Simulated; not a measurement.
Input and command of a plane-wave DFT calculation:

```yaml
crystal:
  lattice:
    - [3.42195, 0.0, 0.0]
    - [0.0, 3.42195, 0.0]
    - [0.0, 0.0, 3.259]
  atoms:
    - { symbol: Mg, position: [0.5, 0.5, 0.5] }
    - { symbol: Au, position: [0.0, 0.0, 0.0] }
basis:
  ecutwfc: 500
kpoints:
  mp_grid: { grid: [14, 14, 14] }
hamiltonian:
  xc: r2scan
scf:
  occupations: { method: gaussian, width: 0.15 }
output:
  forces: true
  stress: true
  eigenvalues: true
```

```bash
dft run input.yaml --threads 1 --pin off --max-ram 2560MiB --backend cpu --events-out ev --progress --plain --runs-dir out
```

Processor: Arm Neoverse N1, 1 thread, on a host shared with other jobs.

Q: Estimate time, memory and problem size.

A: About 46 s on 1 thread of Arm Neoverse N1, on a shared host, peak memory 0.53 GiB. It solves 19 bands at 288 k points (the mesh reduced by symmetry) with about 987 plane waves, in 8 SCF iterations.
